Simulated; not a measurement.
Computed with DFT, PBE, PAW with the program's default frozen-core files, scalar-relativistic.

Each compound is held at the geometry listed; prototypes and MP cells needn't be known phases (conventional cell, sites, settings):

RbCl: Fm-3m, a = 6.55 Å, b = 6.55 Å, c = 6.55 Å, α = 90.00°, β = 90.00°, γ = 90.00°; Rb 4a (0.000 0.000 0.000), Cl 4b (0.500 0.000 0.000); COD 8103714, reported, may be off; 6×6×6 k mesh, smearing 0.03 eV, no spin
AgCl: Fm-3m, a = 5.55 Å, b = 5.55 Å, c = 5.55 Å, α = 90.00°, β = 90.00°, γ = 90.00°; Ag 4b (0.500 0.000 0.000), Cl 4a (0.000 0.000 0.000); COD 9011666, reported; 8×8×8 k mesh, smearing 0.02 eV, no spin
TlCl: Fm-3m, a = 6.53 Å, b = 6.53 Å, c = 6.53 Å, α = 90.00°, β = 90.00°, γ = 90.00°; Tl 4a (0.000 0.000 0.000), Cl 4b (0.500 0.000 0.000); rocksalt type, relaxed by us; 12×12×12 k mesh, smearing 0.05 eV, no spin
CsCl: Fm-3m, a = 7.02 Å, b = 7.02 Å, c = 7.02 Å, α = 90.00°, β = 90.00°, γ = 90.00°; Cs 4a (0.000 0.000 0.000), Cl 4b (0.500 0.000 0.000); COD 9008620, reported; 6×6×6 k mesh, smearing 0.02 eV, no spin
LiCl: Fm-3m, a = 5.13 Å, b = 5.13 Å, c = 5.13 Å, α = 90.00°, β = 90.00°, γ = 90.00°; Li 4a (0.000 0.000 0.000), Cl 4b (0.500 0.000 0.000); COD 1011314, reported, may be off; 9×9×9 k mesh, smearing 0.03 eV, no spin
NaCl: Fm-3m, a = 5.66 Å, b = 5.66 Å, c = 5.66 Å, α = 90.00°, β = 90.00°, γ = 90.00°; Na 4a (0.000 0.000 0.000), Cl 4b (0.500 0.000 0.000); COD 4320809, measured, may be off; 7×7×7 k mesh, smearing 0.03 eV, no spin
KCl: Fm-3m, a = 6.38 Å, b = 6.38 Å, c = 6.38 Å, α = 90.00°, β = 90.00°, γ = 90.00°; K 4a (0.000 0.000 0.000), Cl 4b (0.500 0.000 0.000); rocksalt type, relaxed by us; 13×13×13 k mesh, smearing 0.05 eV, no spin

Semilocal functionals give too small gaps and can close them; gaps under 0.4 eV may also close off the mesh.

No spin–orbit coupling, which matters for the heavy atoms here.

The table gives the Bader charge on Cl.

```json
{"compound": "RbCl (Fm-3m)", "charge": "-0.84 e", "gap": "5.05 eV"}
{"compound": "AgCl (Fm-3m)", "charge": "?", "gap": "0.91 eV"}
{"compound": "TlCl (Fm-3m)", "charge": "?", "gap": "2.56 eV"}
{"compound": "CsCl (Fm-3m)", "charge": "-0.84 e", "gap": "4.91 eV"}
{"compound": "LiCl (Fm-3m)", "charge": "-0.90 e", "gap": "6.33 eV"}
{"compound": "NaCl (Fm-3m)", "charge": "-0.87 e", "gap": "5.06 eV"}
{"compound": "KCl (Fm-3m)", "charge": "-0.84 e", "gap": "5.05 eV"}
```

Problem. What belongs in the row "TlCl (Fm-3m)", column "charge"?

Solution. -0.72 e.

Problem. Give the missing entry: row "AgCl (Fm-3m)", column "charge".

Solution. -0.58 e.

Time and hardware: 7 timed runs behind this (inputs of 2 atoms) took 7.6 to 15 s of wall time each (median 9.9 s), on one thread of Arm Neoverse V1 or Arm Neoverse V2 (where recorded). Launch command of the longest: `dft run input.yaml --threads 1 --pin off --max-ram 2048MiB --backend cpu --events-out ev --progress --plain --runs-dir out`. Some hosts were shared, and the program was a development build.
